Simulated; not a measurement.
**Debugging a calculation of AlNi2**

Someone meant to compute AlNi2 with PBEsol, plane waves and PAW and wrote this input.

```yaml
crystal:
  lattice:
    - [2.1029509983, 0.0, 0.0]
    - [-1.0514754992, 1.8212089875, 0.0]
    - [0.0, 0.0, 2.5952209696]
  atoms:
    - { symbol: Al, position: [0.3333333333, 0.6666666667, 0.18987406] }
    - { symbol: Al, position: [0.6666666667, 0.3333333333, 0.81012594] }
    - { symbol: Ni, position: [0.3333333333, 0.6666666667, 0.68511004] }
    - { symbol: Ni, position: [0.6666666667, 0.3333333333, 0.31488996] }
    - { symbol: Ni, position: [0.0, 0.0, 0.5] }
    - { symbol: Ni, position: [0.0, 0.0, 0.0] }
basis:
  ecutwfc: 420
kpoints:
  mp_grid: { grid: [12, 12, 8] }
hamiltonian:
  xc: pbesol
scf:
  occupations: { method: gaussian, width: 0.1 }
  max_iter: 85
output:
  forces: true
  stress: true
  eigenvalues: true
```

Command:

```bash
dft run input.yaml --threads 1 --pin off --max-ram 2560MiB --backend cpu --events-out ev --progress --plain --runs-dir out
```

From the log (HF is the Harris–Foulkes energy, dr2 the density residual in eV):

```text
Pseudopotential: Al, paw, valence charge 3, recommended cutoff 420 eV (normal)
Pseudopotential: Ni, paw, valence charge 18, recommended cutoff 420 eV (normal)
Crystal: 6 atoms, lattice volume = 9.939 Å³
Basis set: ecut = 420 eV, 213 PW (Γ), exchange–correlation on 30×30×36 points (8 copies of the dense FFT grid, shifted against one another)
Bands: 47, of which v1, the nominal top of the filled ones, is band 39 counted from 1 (38 counted from 0)
Symmetry: 12 space group operations
Space group: P-3m1 (ITA 164), of the structure as read, at distance tolerance 2.2e-5 Å
k-points: 131 of 1152
PAW frozen core: Al, regenerated for the run's functional, and the local potential with it (the file was generated under x = pbe(κ = 0.804, μ = 0.2195), c = pbe(β = 0.0667))
PAW frozen core: Ni, regenerated for the run's functional, and the local potential with it (the file was generated under x = pbe(κ = 0.804, μ = 0.2195), c = pbe(β = 0.0667))
Initial density: superposition of atomic densities, corrected by the library's trained network
SCF iter   1: HF=-24018.054675 eV  Δρ=4.74e0  dr2=1.42e3
SCF iter   2: HF=-23758.819527 eV  Δρ=1.64e0  dr2=1.83e2
SCF iter   3: HF=-23669.877196 eV  Δρ=4.29e-1  dr2=3.90e0
SCF iter   4: HF=-23669.305803 eV  Δρ=8.64e-2  dr2=2.91e-1
   ...
SCF iter   9: HF=-23669.102409 eV  Δρ=2.46e-4  dr2=3.14e-6
SCF iter  10: HF=-23669.102408 eV  Δρ=9.27e-5  dr2=3.53e-7
SCF iter  11: F=-23669.102408 eV  HF=-23669.102408 eV  Δρ=2.78e-5  dr2=2.87e-8
Error: refused after 11 iterations: one_centre_occupation = 5.65e0 (threshold 2.00e0); read on the Al atom at site 1 (counted from 0), in its partial waves of l = 2. The loop had accepted its state. The figure is how many electrons the atom's PAW partial-wave expansion lays in one spin orbital inside its sphere …
```

Question: Why did this happen?

Answer: The fault is lattice vectors converted from bohr twice. Every length is 0.529 of its true value, so the cell is crushed to 15 % of its volume. The cure is the vectors in angstrom.

The change to the input (which also takes the iteration limit of the reference run):

```diff
 crystal:
   lattice:
-    - [2.1029509983, 0.0, 0.0]
-    - [-1.0514754992, 1.8212089875, 0.0]
-    - [0.0, 0.0, 2.5952209696]
+    - [3.9740030242, 0.0, 0.0]
+    - [-1.9870015121, 3.4415875737, 0.0]
+    - [0.0, 0.0, 4.90425882]
 scf:
-  max_iter: 85
```

The mended run converges, with a largest force of 0.059 eV/Å, a pressure of 0.11 GPa.

Time of the mended run: 47 s on 1 thread of Arm Neoverse N1, with other jobs on the host, peak memory 0.52 GiB.